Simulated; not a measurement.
## SrO with an Sr vacancy: Gradients around a point defect

Defect: an Sr vacancy, cell charge -2, 53 atoms; a supercell of SrO (rock salt type, Fm-3m) built from a COD entry, with the ions relaxed around the defect (PBE).

```
Sr O
1.0
     0.00000    7.69890    7.69890
     7.69890    0.00000    7.69890
     7.69890    7.69890    0.00000
Sr O
26 27
Cartesian
  5.0730 5.0730 2.5663
  7.7585 7.7585 2.5663
  5.0730 2.5663 5.0730
  7.7053 5.1262 5.1262
  10.2652 7.7585 5.0730
  7.7585 2.5663 7.7585
  10.2652 5.0730 7.7585
  12.8251 7.7053 7.7053
  2.5663 5.0730 5.0730
  5.1262 7.7053 5.1262
  7.7585 10.2652 5.0730
  5.1262 5.1262 7.7053
  7.7053 7.7053 7.7053
  10.2652 10.2652 7.7163
  7.7585 5.0730 10.2652
  10.2652 7.7163 10.2652
  12.8141 10.2652 10.2652
  2.5663 7.7585 7.7585
  5.0730 10.2652 7.7585
  7.7053 12.8251 7.7053
  5.0730 7.7585 10.2652
  7.7163 10.2652 10.2652
  10.2652 12.8141 10.2652
  7.7053 7.7053 12.8251
  10.2652 10.2652 12.8141
  12.8251 12.8251 12.8251
  -0.0017 -0.0017 -0.0017
  2.5663 2.5663 -0.1998
  5.1343 5.1343 -0.0017
  2.5663 -0.1998 2.5663
  5.3324 2.5663 2.5663
  7.6898 5.1417 2.5663
  5.1343 -0.0017 5.1343
  7.6898 2.5663 5.1417
  10.2652 5.1417 5.1417
  -0.1998 2.5663 2.5663
  2.5663 5.3324 2.5663
  5.1417 7.6898 2.5663
  2.5663 2.5663 5.3324
  5.1343 5.1343 5.1343
  7.6972 7.6972 5.1343
  5.1417 2.5663 7.6898
  7.6972 5.1343 7.6972
  10.2652 7.6898 7.6898
  -0.0017 5.1343 5.1343
  2.5663 7.6898 5.1417
  5.1417 10.2652 5.1417
  2.5663 5.1417 7.6898
  5.1343 7.6972 7.6972
  7.6898 10.2652 7.6898
  5.1417 5.1417 10.2652
  7.6898 7.6898 10.2652
  10.2652 10.2652 10.2652
```

Atom numbers follow the list; atoms alike are taken as one site, whose name carries the number of the first.

The vacancy sits at fractional position (0.1667, 0.1667, 0.1667).

The numbers come from a DFT calculation (PBE, plane waves and PAW, scalar-relativistic, 420 eV cutoff, Γ-centred 2×2×2 k-points, Fermi–Dirac smearing 0.01 eV, cell charge -2).

V_zz is the principal component of the electric field gradient with the largest magnitude, η = (V_xx − V_yy)/V_zz and C_Q = eQV_zz/h.

Moments used: Q(17O) = -25.58 mb; Q(87Sr) = 305.0 mb.

(1) What gradients do the nuclei at and around the defect feel?

Answers

(1) The run is not spin-polarised.

```tsv
site	atoms alike	distance (Å)	V_zz (10²¹ V/m²)	η	C_Q (MHz)
O28	6	2.77	-1.11	0.00	0.686
Sr1	12	3.55	-2.64	0.07	-19.5
O27	8	4.45	0.080	0.00	-0.050
Sr14	6	5.15	-5.37	0.00	-39.6
O32	12	5.73	0.32	0.96	-0.201
Sr4	8	6.29	0.47	0.00	3.50
O53	1	7.70	0.00	–	0
```

In the pure host every site is cubic and has no gradient, so all of these come from the defect and its images.

The defect repeats with the cell of 53 atoms, so it feels its images. O32, Sr4 and O53 lie about as near to a second image as to the first, so V_zz and η there (zeros too) aren't those beside a lone defect. A uniform background compensates the cell's charge. Without spin–orbit coupling (the program notes it for Sr) the gradients can shift by some per cent, and by up to a factor of two, as the program warns. Where η is near 1 the sign of V_zz means little.

Cost: the run behind this (53 atoms in its input) needed 2.5 min (wall time) on one thread of Intel Xeon Platinum 8488C (Sapphire Rapids). The command was `dft run input.yaml --threads 1 --pin off --max-ram 3072MiB --backend cpu --events-out ev --progress --plain --runs-dir out`. The machine was shared with other jobs. The program was a development build.
